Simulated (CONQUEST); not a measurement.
LaNb2CuBrO7:

```
CELL_PARAMETERS angstrom
3.94674 0.00000 0.00000
0.00000 3.94674 0.00000
0.00000 0.00000 11.81500
ATOMIC_POSITIONS crystal
La 0.50000 0.50000 0.00000
Nb 0.00000 0.00000 0.80869
Nb 0.00000 0.00000 0.19131
Br 0.50000 0.50000 0.50000
Cu 0.00000 0.00000 0.50000
O 0.00000 0.00000 0.00000
O 0.00000 0.00000 0.34397
O 0.00000 0.50000 0.15524
O 0.50000 0.00000 0.15524
O 0.00000 0.00000 0.65603
O 0.50000 0.00000 0.84476
O 0.00000 0.50000 0.84476
```

Measurements of this composition are mostly on another form, of space group No. 65.

```yaml
Program: CONQUEST 1.3
Task: single point
Functional: PBE
Potentials_or_basis: PseudoDojo NC PBE, DZP, grid cutoff 150 Ha
k_mesh: 7 × 7 × 3
Occupations: fermi-dirac, width 0.05 eV
Spin: no spin polarisation
```

On this cell: pressure 1.0 GPa; largest force 0.200 eV/Å; band gap on the k mesh none (metal or under the smearing width).

The same run follows on a disturbed copy (atoms moved at random, drawn with an rms of 0.05 Å):

```xyz
12
Lattice="3.9467 0.0000 0.0000 0.0000 3.9467 0.0000 0.0000 0.0000 11.8150" Properties=species:S:1:pos:R:3 pbc="T T T"
La    1.9592    1.9849   11.8145
Nb    0.0456    3.9400    9.5550
Nb    3.8998    3.9230    2.1792
Br    1.9610    1.9699    5.8938
Cu    3.8848    0.0184    5.9268
O     3.9412    3.9056    0.0051
O     3.9415    0.0378    4.0711
O     0.0366    1.9757    1.8187
O     1.9303    0.0669    1.8231
O     3.9414    3.9397    7.7925
O     1.9759    3.9111    9.9860
O     3.9212    1.9635    9.9515
```

**Question.** What changes?

**Answer.** The energy (extrapolated to zero smearing) moves by +17.0 meV/atom; pressure 1.4 GPa; largest force 3.025 eV/Å; band gap on the k mesh none (metal or under the smearing width).

Forces in eV/Å, atoms in the order of the input:
```
La   0.008 -0.026 -0.291
Nb  -0.269  0.042  0.971
Nb   0.034  0.220  3.016
Br   0.003  0.037  0.046
Cu   0.069 -0.001 -0.290
O   -0.107  0.145  0.141
O   -0.179 -0.229 -2.078
O   -0.303  0.022 -0.302
O    0.609 -0.158 -0.322
O    0.010  0.017 -1.374
O    0.088  0.150  0.233
O    0.061 -0.151  0.335
```

Stress tensor (GPa, compression positive):
```
 1.84 -0.03  0.30
-0.03  2.00 -0.46
 0.30 -0.46  0.22
```

Caveats: the basis of atomic orbitals isn't converged, which shifts pressures, moduli and gaps; an odd number of electrons without spin polarisation forces a metal; a magnetic or distorted state may lie lower; the run has no spin polarisation; semilocal functionals often make such compounds metallic where correlation or magnetic order opens a gap, which also shifts bond lengths.

Of two timed runs behind this (PBE single point), the shorter took 7.4 min of wall time and the longer 7.9 min, on one thread of Intel Xeon Platinum 8488C (Sapphire Rapids). Launch command: `OMP_NUM_THREADS=1 Conquest`. The hosts were shared with other jobs, which can slow a run.
